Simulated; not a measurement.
## How Cu2O converges under different mixers and occupations

Cu2O is taken as a measured crystal structure (space group Pn-3m), 6 atoms in the cell. Source: COD entry 1000063; it may be a high-temperature, high-pressure or metastable form.

```yaml
crystal:
  lattice:
    - [4.25200, 0.00000, 0.00000]
    - [0.00000, 4.25200, 0.00000]
    - [0.00000, 0.00000, 4.25200]
  atoms:
    - { symbol: O, position: [0.00000, 0.00000, 0.00000] }
    - { symbol: O, position: [0.50000, 0.50000, 0.50000] }
    - { symbol: Cu, position: [0.25000, 0.25000, 0.25000] }
    - { symbol: Cu, position: [0.25000, 0.75000, 0.75000] }
    - { symbol: Cu, position: [0.75000, 0.75000, 0.25000] }
    - { symbol: Cu, position: [0.75000, 0.25000, 0.75000] }
```

Atoms are numbered from 1 in the order listed.

All numbers below come from DFT, PBE, PAW, plane waves, scalar-relativistic.

```
Plane-wave cutoff : 420 eV
k-point mesh      : 5×5×5 (Γ-centred)
Occupations       : Gaussian smearing, 0.02 eV
Valence electrons : 88
Spin              : collinear, starting moments Cu3 1.00, Cu4 1.00, Cu5 1.00, Cu6 1.00 μB
```

The starting density is a sum of atomic densities. β is the mixing step of the charge; the magnetisation has a step of its own, which the program sets unless it is named.

Gaps of semilocal functionals run low against measured ones. Only one magnetic start was run, with no search, so the state need not be the lowest.

The run was started with:
```sh
dft run input.yaml --threads 2 --pin off --max-ram 5120MiB --backend cpu --events-out ev --progress --plain --runs-dir out
```

Machine: 2 threads of Arm Neoverse V2, on a shared host.

Each row changes the named settings. The search for lower states is off throughout, and rows that name a mixer don't switch to direct minimisation unless they say so. “A, then B” is a new run with the settings A changed by B. Counts include iterations that the program adds to test a close or to solve more bands, and some failed runs stop two short of their limit.

```tsv
settings	iteration limit	outcome	wall time (s)	result against the default run
default SCF settings	default	converged in 16 iterations	4.7	reference
cutoff 30 eV	70	input refused	0.05	inconsistent input (basis.ecutwfc, kpoints): the smallest per-k basis holds n_pw = 27 plane waves (k-point 0, counted from 0 among those solved) but the deck needs at least 46 band(s) per channel, [...]
Fermi–Dirac width 0.0005 eV, no switch to direct minimisation	70	converged in 16 iterations	3.6	free energy unchanged, zero-width estimate unchanged
linear mixing, β 0.2, no preconditioner	70	converged in 60 iterations	9.9	the same free energy
Broyden, β 0.5, preconditioner local Kerker	70	converged in 14 iterations	3.1	the same free energy
2 bands beyond the filled ones	70	converged in 17 iterations	3.4	the same free energy
Fermi–Dirac width 0.001 eV, no switch to direct minimisation	70	converged in 16 iterations	3.6	free energy unchanged, zero-width estimate unchanged
Broyden, β 0.4, magnetisation mixing 0.4	70	converged in 13 iterations	3.2	the same free energy
Anderson, β 0.5, history 8, no preconditioner	70	converged in 15 iterations	3.8	the same free energy
Gaussian smearing, width 1.2 eV	70	converged in 17 iterations	3.9	free energy shifted by -44.7 meV/atom, zero-width estimate shifted by +36.7 meV/atom, so these numbers say nothing of the material, pressure 5.5 GPa against 4.0
fixed occupations	70	input refused	0.05	inconsistent input (scf.occupations.method, magnetization): a σ = 0 step fill (method: fixed, or a smearing width below the step floor) with no hard lock on the total moment puts the same N_el/2 bands in each spin channel, [...]
fixed occupations, then Fermi–Dirac smearing of 0.1 eV	70	converged in 16 iterations	3.5	free energy shifted by -0.1 meV/atom, zero-width estimate shifted by +0.2 meV/atom
```

With the default settings (MSR1 mixing, preconditioner Resta) the run converges, non-magnetic, a gap of 0.55 eV on the k-mesh. At the default threshold and band count the same state takes 13 iterations at best (“Broyden, β 0.4, magnetisation mixing 0.4”) and 60 at worst (“linear mixing, β 0.2, no preconditioner”). 2 of 12 runs gave no result.
